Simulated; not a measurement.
**Does relaxation matter for the field gradients of AlAs with yttrium replacing Al?**

Start: a supercell of AlAs (zinc blende type, F-43m) built from a COD entry, with all atoms left at the host's positions.

```cif
data_YAl26As27
_symmetry_space_group_name_H-M 'F-43m'
_symmetry_Int_Tables_number 216
_cell_length_a 16.9824
_cell_length_b 16.9824
_cell_length_c 16.9824
_cell_angle_alpha 90.000
_cell_angle_beta 90.000
_cell_angle_gamma 90.000
loop_
_atom_site_label
_atom_site_type_symbol
_atom_site_symmetry_multiplicity
_atom_site_Wyckoff_symbol
_atom_site_fract_x
_atom_site_fract_y
_atom_site_fract_z
Y Y 4 a 0.0000 0.0000 0.0000
Al2 Al 48 h 0.1667 0.0000 0.1667
Al5 Al 16 e 0.3333 0.8333 0.1667
Al9 Al 16 e 0.6667 0.6667 0.3333
Al15 Al 24 f 0.5000 0.6667 0.5000
As28 As 16 e 0.0833 0.9167 0.0833
As29 As 24 g 0.2500 0.9167 0.2500
As33 As 48 h 0.5833 0.7500 0.4167
As41 As 16 e 0.4167 0.5833 0.4167
As54 As 4 c 0.7500 0.2500 0.7500
```

One atom of each set is listed; the run and its k-mesh use a cell of 54 atoms with edges of 12.01, 12.01, 12.01 Å.

All values are calculated (DFT, PBE, plane waves and PAW, scalar-relativistic, 420 eV cutoff, Γ-centred 2×2×2 k-points, Fermi–Dirac smearing 0.01 eV), not measured.

The largest force at the start is 3.3 eV/Å. Relaxing the ions at fixed cell moves them by 0.241 Å at most (atom 28, As) and 0.068 Å rms.

```tsv
site	moved (Å)	first shell before	first shell after	V_zz before (10²¹ V/m²)	η before
Y	0.000	4 As at 2.45 Å	4 As at 2.69 Å	0.00	–
Al2	0.041	4 As at 2.45 Å	4 As at 2.41–2.45 Å	0.26	0.65
As28	0.241	1 Y at 2.45 Å, 3 Al at 2.45 Å	3 Al at 2.41 Å, 1 Y at 2.69 Å	-15.05	0.00
As29	0.003	4 Al at 2.45 Å	4 Al at 2.42–2.45 Å	0.12	0.68
As33	0.000	4 Al at 2.45 Å	4 Al at 2.45 Å	0.14	0.77
As41	0.001	4 Al at 2.45 Å	4 Al at 2.45 Å	-0.16	0.00
```

Q: What are V_zz and η after the relaxation?

A: 

```csv
site,V_zz after,η after,change of V_zz
Y,0.00,–,0.00
Al2,-0.49,0.15,–
As28,-12.74,0.00,+2.31
As29,-2.28,0.06,-2.40
As33,0.081,0.41,–
As41,-0.094,0.00,+0.07
```

The largest change of V_zz along a kept axis is on As29, from 0.12 to -2.28. In per cent, |V_zz| changes by -15 on As (all sites that start above 0.5). Where |V_zz| stays above 0.1 and the axes keep their order, η moves most on As29, from 0.68 to 0.06. V_zz changes sign on As29 (same axis). On Al2, As33 the largest principal value lies along another axis in the second run, so the two V_zz can't be compared directly. Other sites with |V_zz| of 0.02 or less aren't listed.

The defect repeats with the cell of 54 atoms, so it feels its images: sites between two images don't show the values beside a lone defect, and zeros or small values of η there can come from the images' arrangement. Without spin–orbit coupling (the program notes it for Y) the gradients can shift by some per cent, and by up to a factor of two, as the program warns.
Before: The neighbours have not yet relaxed around the defect (largest force 3.3 eV/Å), so the values at and beside it are those of a strained start, not of the defect in a real crystal.
After: The relaxation keeps the site symmetry -43m of the start, so the impurity can't leave its site; a start off the site could end lower.

Run times: of two timed runs behind this (inputs of 54 atoms), the shorter took 30 s of wall time and the longer 71 s, on 4 threads of AMD EPYC 7B13 (Zen 3). Launch command: `dft run input.yaml --threads 4 --pin off --max-ram 8192MiB --backend cpu --events-out ev --progress --plain --runs-dir out`. The machines were shared, so the times are rough. The program was a development build.
